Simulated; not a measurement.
Wires are cut from relaxed bulk FeCo (Pm-3m, 11.51 Å³/atom, gap on the mesh 0.00 eV); atoms and period are relaxed, and energies count from that bulk.

Theory: DFT PBE, scalar-relativistic, plane waves, PAW.

Settings: cutoff 420 eV, Γ-centred mesh 1×1×14 on the computed 16-atom cell, Gaussian smearing of 0.05 eV; collinear spin from starting moments 3.09 3.09 3.09 3.09 3.09 3.09 3.09 3.09 2.02 2.02 2.02 2.02 2.02 2.02 2.02 2.02 μB.

Start ([110] wire, 16 host atoms a period):

```
Fe Co
1.0
    15.00000    0.00000    0.00000
     0.00000   15.00000    0.00000
     0.00000    0.00000    4.02326
Fe Co
8 8
Direct
  0.43295 0.68966 0.00000
  0.43295 0.50000 0.00000
  0.43295 0.31034 0.00000
  0.29884 0.50000 0.50000
  0.70116 0.50000 0.00000
  0.56705 0.68966 0.50000
  0.56705 0.50000 0.50000
  0.56705 0.31034 0.50000
  0.29884 0.59483 0.00000
  0.29884 0.40517 0.00000
  0.56705 0.59483 0.00000
  0.56705 0.40517 0.00000
  0.43295 0.59483 0.50000
  0.43295 0.40517 0.50000
  0.70116 0.59483 0.50000
  0.70116 0.40517 0.50000
```

**Question.** Relax it.

**Answer.** The free energy falls by 233 meV/atom. It ends far from its start (an atom moved by over half a bond, or the period changed much).

```
excess energy (eV per host atom) : 0.852
line energy (eV/Å)               : 5.154
period (Å)                       : 2.644
gap on the mesh (eV)             : 0
size of the moment (μB per cell) : 37.68
```

Relaxed structure:
```yaml
crystal:
  lattice:
    - [15.00000, 0.00000, 0.00000]
    - [0.00000, 15.00000, 0.00000]
    - [0.00000, 0.00000, 2.64355]
  atoms:
    - { symbol: Fe, position: [0.43276, 0.76771, 0.00000] }
    - { symbol: Fe, position: [0.43101, 0.50000, 0.00000] }
    - { symbol: Fe, position: [0.43276, 0.23229, 0.00000] }
    - { symbol: Fe, position: [0.29076, 0.50000, 0.50000] }
    - { symbol: Fe, position: [0.70924, 0.50000, 0.00000] }
    - { symbol: Fe, position: [0.56724, 0.76771, 0.50000] }
    - { symbol: Fe, position: [0.56899, 0.50000, 0.50000] }
    - { symbol: Fe, position: [0.56724, 0.23229, 0.50000] }
    - { symbol: Co, position: [0.30041, 0.63321, 0.00000] }
    - { symbol: Co, position: [0.30041, 0.36679, 0.00000] }
    - { symbol: Co, position: [0.56940, 0.63561, 0.00000] }
    - { symbol: Co, position: [0.56940, 0.36439, 0.00000] }
    - { symbol: Co, position: [0.43060, 0.63561, 0.50000] }
    - { symbol: Co, position: [0.43060, 0.36439, 0.50000] }
    - { symbol: Co, position: [0.69959, 0.63321, 0.50000] }
    - { symbol: Co, position: [0.69959, 0.36679, 0.50000] }
```

Only parallel moments were tried here.

Each run keeps its start's symmetry and one magnetic start, so lower states can exist.

The run took 12 min on 4 threads of AMD EPYC 9R45 96-Core Processor (Zen 5) (shared host), peak memory 4.4 GiB.